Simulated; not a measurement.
H in its lowest state found on the top face of a (100) slab of TaN (Fm-3m (No. 225)), 4 planes, outer planes TaN (top) and TaN (bottom); 1 a cell of 9.66 Å², its atoms last:

```
CELL_PARAMETERS angstrom
3.10882 0.00000 0.00000
0.00000 3.10882 0.00000
0.00000 0.00000 25.59480
ATOMIC_POSITIONS crystal
Ta 0.00000 0.00000 0.33210
N 0.50000 0.50000 0.33210
Ta 0.50000 0.50000 0.41799
N 0.00000 0.00000 0.41799
Ta 0.00000 0.00000 0.50422
N 0.50000 0.50000 0.51475
Ta 0.50000 0.50000 0.60285
N 0.00000 0.00000 0.58559
H 0.00000 0.50000 0.65395
```

Level of theory: DFT r2SCAN, scalar-relativistic, plane waves, PAW. Settings: cutoff 500 eV, Γ-centred mesh 9×9×1 on the computed 9-atom cell, Gaussian smearing of 0.10 eV; no spin polarisation. The cell repeats along c with a dipole correction in the vacuum.

The clean top face has a work function of 3.10 eV. Adsorption changes the slab's dipole along +c by Δp = -0.1132 e·Å a cell (-0.54 D an adsorbate).

Task: What change of work function does the Helmholtz equation give?

Result: A sheet of dipoles makes a step in an electron's potential energy of −e·Δp/(ε0·A), and e/ε0 = 180.95 eV·Å for Δp in e·Å: −180.95 × (-0.1132)/9.66 = +2.12 eV. This is the change of φ(top) − φ(bottom). If the bottom face is unmoved, φ(top) becomes 5.22 eV.

Task: How does that compare with the calculation?

Result: φ(top) changes by +1.97 eV and φ(bottom) by -0.15 eV, so their difference changes by +2.12 eV. The slab is thin enough for the adsorbate to shift the Fermi level against the bottom face too.

Task: What does the sign say about the electrons?

Result: The change of dipole points into the surface (negative end outward), so the work function rises. Electrons gather on the vacuum side. Δp also holds the adsorbate's own dipole and the moves of the surface atoms, so it isn't a charge transfer alone.

Spin-orbit coupling is left out, which matters for the bands of heavy elements. Spin polarisation was left out, and a magnetic state may lie lower.

The reference crystal is the rock-salt form of TaN, which isn't its usual structure.

Cost: 3 runs of about 7.3 core-minutes in all, on AMD EPYC 9R45 (Zen 5) (shared hosts).